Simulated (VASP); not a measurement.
## NiO2: relaxation of cell and atoms with PBE+U

The system is NiO2.

```
CELL_PARAMETERS angstrom
2.79878 0.00000 0.00000
-1.39939 2.42382 0.00000
0.00000 0.00000 4.61827
ATOMIC_POSITIONS crystal
Ni 0.00000 0.00000 0.50000
O 0.33333 0.66667 0.29396
O 0.66667 0.33333 0.70604
```

The cell comes from a database or a generator and needn't be the stable form of this composition.

```yaml
Program: VASP 6.6.1
Task: relaxation of cell and atoms
Functional: PBE
Potentials_or_basis: VASP PAW PBE potentials, release 64 (Ni_pv, O)
Cutoff: 600 eV
k_mesh: 11 × 11 × 6
Occupations: tetrahedron
Spin: collinear spin, ferromagnetic start
Starting_moments: "[1.0, 0.0, 0.0] μB"
Hubbard_terms: Ni d U = 4.5 eV, J = 1.0 eV
LDAUTYPE: 2
Hund's_J: 1
Further_INCAR_settings: ALGO = Fast; EDIFF = 1e-07; IBRION = 2; EDIFFG = -0.01; NSW = 40; ISIF = 3
```

```yaml
Relaxed_volume: 10.89 Å³/atom
Relaxed_cell: a = 2.808 Å, b = 2.808 Å, c = 4.784 Å, α = 90.00°, β = 90.00°, γ = 120.00°
Space_group_after_relaxing_to_0.05_Å: P-3m1 (No. 164)
Energy_gained_by_relaxing: 1.3 meV/atom
Ionic_steps: 10
Pressure_after_relaxing: 0.0 GPa
Largest_force_after_relaxing: 0.007 eV/Å
Band_gap_on_the_k_mesh: 1.46 eV, indirect (least direct gap 1.63 eV)
Net_moment: 0.00 μB per cell
Valence_electrons_inside_the_program's_atomic_spheres: Ni 14.50; O 4.92
```

Forces on the atoms (eV/Å):
```
Ni   0.000  0.000  0.000
O    0.000  0.000 -0.007
O    0.000  0.000  0.007
```

Step by step:
| step | energy change (eV) | largest force (eV/Å) | pressure (GPa) | volume (Å³) |
| --- | --- | --- | --- | --- |
| 1 | 0.0000 | 0.0060 | 1.34 | 31.33 |
| 2 | -0.0003 | 0.1537 | -1.11 | 31.73 |
| 3 | -0.0009 | 0.0868 | 0.02 | 31.54 |
| 4 | -0.0014 | 0.0422 | 0.04 | 31.61 |
| 5 | -0.0016 | 0.0081 | 0.12 | 31.69 |
| 6 | -0.0020 | 0.0095 | 0.12 | 31.79 |
| 7 | -0.0031 | 0.0151 | 0.02 | 32.10 |
| 8 | -0.0038 | 0.0298 | -0.11 | 32.71 |
| 9 | -0.0037 | 0.0324 | -0.58 | 32.60 |
| 10 | -0.0040 | 0.0065 | 0.03 | 32.66 |

Final structure:
```yaml
crystal:
  lattice:
    - [2.80771, 0.00000, 0.00000]
    - [-1.40386, 2.43155, 0.00000]
    - [0.00000, 0.00000, 4.78434]
  atoms:
    - { symbol: Ni, position: [0.00000, 0.00000, 0.50000] }
    - { symbol: O, position: [0.33333, 0.66667, 0.30178] }
    - { symbol: O, position: [0.66667, 0.33333, 0.69822] }
```

Levels at points of the mesh, in eV from the valence-band top:
Spin up:
```
           k point  band 11  band 12  band 13  band 14  band 15  band 16  band 17  band 18
(0.00, 0.00, 0.00)    -0.74    -0.50    -0.50    -0.28     2.72     2.72     8.12    11.67
(0.00, 0.00, 0.50)    -1.33    -0.53    -0.53    -0.37     2.75     2.75    10.18    10.27
```
Spin down:
```
           k point  band 11  band 12  band 13  band 14  band 15  band 16  band 17  band 18
(0.00, 0.00, 0.00)    -0.74    -0.50    -0.50    -0.28     2.72     2.72     8.12    11.67
(0.00, 0.00, 0.50)    -1.33    -0.53    -0.53    -0.37     2.75     2.75    10.18    10.27
```

Eigenvalues of the final occupation matrices:
| site | spin | trace | eigenvalues |
| --- | --- | --- | --- |
| site 1 d | 1 | 3.92 | 0.53 0.53 0.95 0.95 0.95 |
| site 1 d | 2 | 3.92 | 0.53 0.53 0.95 0.95 0.95 |

Run time: 8.5 min on 1 thread of Intel(R) Xeon(R) Platinum 8488C (Sapphire Rapids), on a shared host, peak memory 0.25 GiB.

Caveat: an odd mesh through Γ misses points on the zone boundary, where band edges often lie. The state reached can hang on the start; a lower one may exist.
